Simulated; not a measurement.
A first try at a convergence test of the plane-wave cutoff of Ba, space group Pm-3m, using the program, Python API.

The cells in order, each with its output:

```python
import dft
import pandas as pd
from pymatgen.core import Lattice, Structure
from pymatgen.io.ase import AseAtomsAdaptor
```

```python
pmg_structure = Structure(
    Lattice([(3.917718, 0.0, 0.0), (0.0, 3.917718, 0.0), (0.0, 0.0, 3.917718)]),
    ["Ba"],
    [
        (0.0, 0.0, 0.0),
    ],
)
system = dft.Crystal.from_ase(AseAtomsAdaptor.get_atoms(pmg_structure))
```

```python
[site.symbol for site in system.resolved().sites]
```

    ['Ba']

```python
calculation = system.calculation()
calculation = calculation.functional("pbesol")
calculation = calculation.kpoints(4, 4, 4, spacing=0.3)
calculation = calculation.occupations(dft.OccupationsMethod.FERMI_DIRAC, width=0.1)
```

    Traceback (most recent call last):
      File "<cell 4>", line 3, in <module>
        calculation = calculation.kpoints(4, 4, 4, spacing=0.3)
      ...
    dft.errors.InputError: .kpoints(mesh=…, spacing=…): a call gives one of these, and each replaces what the others stated  [kpoints.mp_grid]

Find the fault and give the corrected session.

The fault: mesh divisions and a spacing exclude each other. The correction:

```diff
--- before
+++ after
@@
 calculation = calculation.functional("pbesol")
-calculation = calculation.kpoints(4, 4, 4, spacing=0.3)
+calculation = calculation.kpoints(7)
 calculation = calculation.occupations(dft.OccupationsMethod.FERMI_DIRAC, width=0.1)
```

The cells in order, each with its output:

(earlier cells as before)

**Cell 4**
```python
calculation = system.calculation()
calculation = calculation.functional("pbesol")
calculation = calculation.kpoints(7)
calculation = calculation.occupations(dft.OccupationsMethod.FERMI_DIRAC, width=0.1)
```

**Cell 5**
```python
rows = []
for value in [300, 350, 400, 450, 500]:
    rep = calculation.basis(value).run(threads=1).report
    rows.append((value, rep["free_energy_ev"] / len(rep["lattice"]["sites"]), rep["n_iterations"], rep["n_pw"]))

table = pd.DataFrame(rows, columns=["cutoff (eV)", "F/atom (eV)", "iterations", "plane waves"])
table.round(5)
```
Output:
```text
DeckWarning: basis.ecutwfc = 300 eV is below the records' recommended 420 eV, and the density's cutoff is lower with it unless basis.ecutrho_ratio is high enough to keep the records' density cutoff: compare with a run at a higher cutoff
DeckWarning: basis.ecutwfc = 350 eV is below the records' recommended 420 eV, and the density's cutoff is lower with it unless basis.ecutrho_ratio is high enough to keep the records' density cutoff: compare with a run at a higher cutoff
DeckWarning: basis.ecutwfc = 400 eV is below the records' recommended 420 eV, and the density's cutoff is lower with it unless basis.ecutrho_ratio is high enough to keep the records' density cutoff: compare with a run at a higher cutoff
   cutoff (eV)  F/atom (eV)  iterations  plane waves
0          300  -5862.31441           7          739
1          350  -5862.32607           7          895
2          400  -5862.32710           7         1045
3          450  -5862.32717           7         1309
4          500  -5862.32722           7         1551
```

**Cell 6**
```python
for row in rows[:-1]:
    shift = 1000 * (row[1] - rows[-1][1])
    print(f"{row[0]}: {shift:+.2f} meV/atom" + ("  (within 2 meV)" if abs(shift) < 2 else ""))
```
Output:
```text
300: +12.81 meV/atom
350: +1.15 meV/atom  (within 2 meV)
400: +0.12 meV/atom  (within 2 meV)
450: +0.05 meV/atom  (within 2 meV)
```

Notes:
- This isn't the structure that Ba takes at ambient conditions.
- Warnings are shown shortened and without file and line.
- Shifts are counted from the last row, which is itself no proven limit.
- Run time: 5.2 s on 1 thread of Arm Neoverse V1 (shared host), peak memory 0.44 GiB.
